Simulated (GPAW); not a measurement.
Input of a GPAW 26.7.0 run:

Contents of run.py:

```python
from ase.calculators.mixing import SumCalculator
from ase.filters import FrechetCellFilter
from ase.io import read, write
from ase.optimize import BFGS
from ase.units import GPa
from dftd4.ase import DFTD4
from gpaw import GPAW, PW

atoms = read('POSCAR')

calc = GPAW(mode=PW(600),
            xc='PBE',
            kpts={'size': (8, 8, 8), 'gamma': True},
            occupations={'name': 'fermi-dirac', 'width': 0.05},
            nbands=24,
            convergence={'density': 1e-05, 'forces': 0.0001},
            maxiter=150,
            txt='gpaw.txt')
atoms.calc = SumCalculator([calc, DFTD4(method='pbe')])
opt = BFGS(FrechetCellFilter(atoms, scalar_pressure=-1 * GPa), trajectory='relax.traj', logfile='-')
done = opt.run(fmax=0.02, steps=40)
calc.write('gs.gpw')
write('result.traj', atoms)
print('Converged:', done)
print('Cell:', atoms.cell.cellpar().round(4))
print('Volume:', round(atoms.get_volume(), 4))
print(atoms.get_scaled_positions().round(5))
```

File POSCAR:

```
YSb
1.0
    0.0000000000      3.0950000000      3.0950000000
    3.0950000000      0.0000000000      3.0950000000
    3.0950000000      3.0950000000      0.0000000000
Sb Y
1 1
Direct
    0.0000000000      0.0000000000      0.0000000000
    0.5000000000      0.5000000000      0.5000000000
```

Potentials or basis: GPAW PAW data sets (gpaw-data 1.2.1), pw.

The run is started by

```bash
$ OMP_NUM_THREADS=1 python run.py
```

Problem. Estimate the dispersion energy per atom.

Solution. -0.395 eV.

Problem. What does it give for the relaxed cell?

Solution. a = 4.355 Å, b = 4.355 Å, c = 4.355 Å, α = 60.00°, β = 60.00°, γ = 60.00°.

Final structure:
```
Sb Y
1.0
     0.00000    3.07970    3.07970
     3.07970    0.00000    3.07970
     3.07970    3.07970    0.00000
Sb Y
1 1
Direct
  0.00000 0.00000 0.00000
  0.50000 0.50000 0.50000
```

Caveat: the real-space grid changes only in steps as the cell moves; pairwise dispersion overbinds metals, which lowers pressure and volume. The run has no spin-orbit coupling, so splittings on Sb are missing.

Timing: the PBE+D4 cell relaxation behind this (2 atoms in its input) needed 93 s of wall time on one thread of Arm Neoverse V2. The host was shared with other jobs, which can slow a run.
